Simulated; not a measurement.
# CdPbS2: what symmetry allows forces and stress to be

```
Cd Pb S
1.0
     4.11179    0.03355   -0.08183
     0.03355    4.11179   -0.08183
    -0.11589   -0.11589    5.68474
Cd Pb S
1 1 2
Direct
  0.00366 0.00366 0.99763
  0.50062 0.50062 0.50689
  0.99791 0.99791 0.49450
  0.49780 0.49780 0.00097
```

Theory: DFT PBE, scalar-relativistic, plane waves, PAW.

Cutoff 420 eV; k points 10×10×8 on the computed 4-atom cell (Γ-centred); Gaussian smearing, width 0.10 eV; no spin polarisation.

This distorted cell has space group Cm, with 2 operations.

Task: Without a calculation: in which directions can each atom feel a force?

Result: A force must be left unchanged by every operation that keeps its atom in place, so it lies in the space that those operations leave fixed. Atoms that the group maps onto each other feel forces of one size.
| atom | site symmetry | operations at the site | equivalent to atom | allowed force (Cartesian) |
| --- | --- | --- | --- | --- |
| Cd1 | m | 2 | 1 | in the plane normal to (0.71, -0.71, 0.00) |
| Pb2 | m | 2 | 2 | in the plane normal to (0.71, -0.71, 0.00) |
| S3 | m | 2 | 3 | in the plane normal to (0.71, -0.71, 0.00) |
| S4 | m | 2 | 4 | in the plane normal to (0.71, -0.71, 0.00) |

That leaves 8 independent force components of 12, tied by 2 conditions that the forces sum to zero, so 6 remain. A relaxation in this cell that keeps the symmetry moves the atoms in these directions alone.

Task: And the stress tensor?

Result: It must be invariant under the point group, which leaves 4 independent components: xx = yy, yz = xz.

Task: Do the computed values obey this?

Result: Yes. Forces (eV/Å):
```
Cd1  0.016  0.016  0.038
Pb2 -0.019 -0.019 -0.156
S3   0.016  0.016  0.076
S4  -0.013 -0.013  0.042
```

Stress (GPa, compression positive, xx yy zz yz xz xy): -0.47 -0.47 1.42 0.85 0.85 -0.54. The program imposes the same operations on density, forces and stress, so this confirms the analysis and is no independent test of the calculation.

Spin–orbit coupling is left out, which can shift energies with elements as heavy as these.

The PBE single point behind this (4 atoms in its input) took 44 s of wall time on one thread (processor not recorded). The program was a development build.
